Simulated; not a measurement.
NbRu: the change of pressure and energy less free atoms with volume per atom

All results are calculated. Periodic Kohn-Sham DFT of a crystal at fixed atoms; pressure and stress are positive in compression; the energy is the free energy less that of spherical unpolarised free atoms; site moments are those in the method's own spheres, positive along +z.

Cell of the first row (space group Pm-3m, No. 221):
```
CELL_PARAMETERS angstrom
3.11960 0.00000 0.00000
0.00000 3.11960 0.00000
0.00000 0.00000 3.11960
ATOMIC_POSITIONS crystal
Nb 0.00000 0.00000 0.00000
Ru 0.50000 0.50000 0.50000
```

Settings of every row: method all-electron LAPW; functional PBE; relativity scalar; k mesh 11x11x11; filling fermi-dirac; smearing width 0.03 eV; basis error target 0.25 meV/atom; nucleus gaussian.

Atom start moment: 0 on all atoms.

| row | volume per atom (Å³) | pressure (GPa) | energy less free atoms (eV/atom) |
| --- | --- | --- | --- |
| 1 | 15.179 | 13.309 | -9.8442 |
| 2 | 15.655 | 4.889 | -9.8709 |
| 3 | 16.139 | ? | ? |
| 4 | 16.624 | -8.582 | -9.8576 |
| 5 | 17.108 | -13.826 | -9.8235 |

Question: what pressure and energy less free atoms should row 3 give?

Worked fit of pressure. Take u = (V_r/V)^(2/3) − 1 with V_r = 16.139 Å³ an atom, which is twice the finite (Eulerian) strain; such expansions in the strain, on which the Birch-Murnaghan equation of state is built, carry the rest volume and the bulk modulus. The shown rows have u = 0.04173, 0.02051, -0.01955, -0.03813. Least squares give pressure = −2.393 + 336.136 × u + 957.77 × u² GPa; a straight line predicts inner rows, each left out in turn, worse (root mean square 0.88 against 0.04 GPa). The rows lie off it by 0.007, -0.015, 0.016, -0.009 (root mean square 0.012 GPa). The pressure vanishes at u = 0.0070, or V = 15.97 Å³ an atom, and there the bulk modulus at fixed shape and fractions is B = −V dP/dV = (2/3)(1 + u) dP/du = 235 GPa. The withheld row has u = 0, so the fit gives −2.393 + 336.136 × (0) + 957.77 × (0)² = -2.393 GPa.

The calculation gave -2.397 GPa. The fit lies 0.004 GPa (0.015 % of the column's range) above it; its largest miss of a shown row is 0.016 GPa.

Worked fit of energy less free atoms. Take u = (V_r/V)^(2/3) − 1 with V_r = 16.139 Å³ an atom, which is twice the finite (Eulerian) strain; such expansions in the strain, on which the Birch-Murnaghan equation of state is built, carry the rest volume and the bulk modulus. The shown rows have u = 0.04173, 0.02051, -0.01955, -0.03813. Least squares give energy less free atoms = −9.87444 − 0.3531 × u + 25.809 × u² eV/atom; a straight line predicts inner rows, each left out in turn, worse (root mean square 0.024 against 0.00019 eV/atom). The rows lie off it by 0.0000, -0.0001, 0.0001, 0.0000. Its lowest point lies at u = 0.0068, or V = 15.97 Å³ an atom, and the curvature there gives the bulk modulus at fixed shape and fractions, B = (4/9)(1 + u)² E″(u)/V = 233 GPa. The withheld row has u = 0, so the fit gives −9.87444 − 0.3531 × (0) + 25.809 × (0)² = -9.8744 eV/atom.

The calculation gave -9.8744 eV/atom. The fit meets it to the printed digit.

Run times: 5 timed runs behind this (inputs of 2 atoms) took 16 to 25 s of wall time each (median 17 s), on one thread (processor not recorded). The program was a development build.
